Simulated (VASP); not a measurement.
Input of a VASP 6.6.1 run:

Contents of INCAR:

```
PREC = Accurate
ENCUT = 520
EDIFF = 1E-6
ISMEAR = 0
SIGMA = 0.1
LREAL = F
LASPH = T
NELM = 80
ALGO = Fast
ISIF = 2
LWAVE = F
LCHARG = F
GGA = PE
NBANDS = 14
```

KPOINTS

```
regular mesh
0
Gamma
  8 8 8
```

POSCAR

```
GeH
1.0
    0.0000000000      1.8119634251      1.8119634251
    1.8119634251      0.0000000000      1.8119634251
    1.8119634251      1.8119634251      0.0000000000
Ge H
1 1
Direct
    0.0000000000      0.0000000000      0.0000000000
    0.5000000000      0.5000000000      0.5000000000
```

Potentials or basis: VASP PAW PBE potentials, release 64 (Ge_d, H).

Command:

```console
$ cat potpaw_PBE.64/Ge_d/POTCAR potpaw_PBE.64/H/POTCAR > POTCAR
$ mpirun -np 1 vasp_std > vasp.out
```

Task: Estimate the band gap on the k mesh.

Result: None (metal or under the smearing width).

Task: Estimate the pressure.

Result: 170.2 GPa.

Caveat: the k mesh is coarse (spacing up to 0.38 Å⁻¹), so the values aren't converged; the pressure on the cell as given is tens of GPa.

Cost: the PBE single point behind this (2 atoms in its input) took 6.4 s of wall time on one MPI rank of Intel Xeon Platinum 8488C (Sapphire Rapids). The host was shared with other jobs, which can slow a run.
